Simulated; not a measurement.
## Telling polymorphs of CaTiO3 apart by ⁴³Ca

The numbers come from a DFT calculation (PBE, plane waves and PAW, scalar-relativistic, 420 eV cutoff). Q(⁴³Ca) = -40.80 mb, I = 7/2. The cells come from the Materials Project (computed, not necessarily observed phases), with the atoms as given. Calculated pressures reach 3 GPa in size in them. Spin–orbit coupling is left out.

Problem. Rank the structures by their largest ⁴³Ca |C_Q|, smallest first.
A.
CaTiO3
```cif
data_CaTiO3
_symmetry_space_group_name_H-M 'Cmcm'
_symmetry_Int_Tables_number 63
_cell_length_a 7.6126
_cell_length_b 7.6929
_cell_length_c 7.6851
_cell_angle_alpha 90.000
_cell_angle_beta 90.000
_cell_angle_gamma 90.000
loop_
_atom_site_label
_atom_site_type_symbol
_atom_site_symmetry_multiplicity
_atom_site_Wyckoff_symbol
_atom_site_fract_x
_atom_site_fract_y
_atom_site_fract_z
Ca1 Ca 4 c 0.5000 0.9856 0.2500
Ca3 Ca 4 c 0.5000 0.4891 0.2500
Ti Ti 8 d 0.2500 0.2500 0.5000
O9 O 8 g 0.7049 0.7552 0.2500
O13 O 8 f 0.5000 0.2088 0.0440
O17 O 8 e 0.2058 0.0000 0.0000
```
B.
CaTiO3
Space group Pnma (No. 62); a = 5.4628, b = 7.6364, c = 5.3720 Å.

```
site  Wyckoff  site symmetry       x       y       z
  Ca       4c            .m.  0.5424  0.7500  0.5091
  Ti       4b             -1  0.5000  0.5000  0.0000
  O9       4c            .m.  0.4813  0.7500  0.0768
 O13       8d              1  0.7896  0.9598  0.7903
```

Solution. B (1.87 MHz), A (3.98 MHz).

Timing: of two timed runs behind this (inputs of 20 atoms), the shorter took 30 s of wall time and the longer 35 s, on one thread of Arm Neoverse V1 or Arm Neoverse V2. Launch command: `dft run input.yaml --threads 1 --pin off --max-ram 2560MiB --backend cpu --events-out ev --progress --plain --runs-dir out`. The hosts were shared, so the times are rough. The program was a development build.
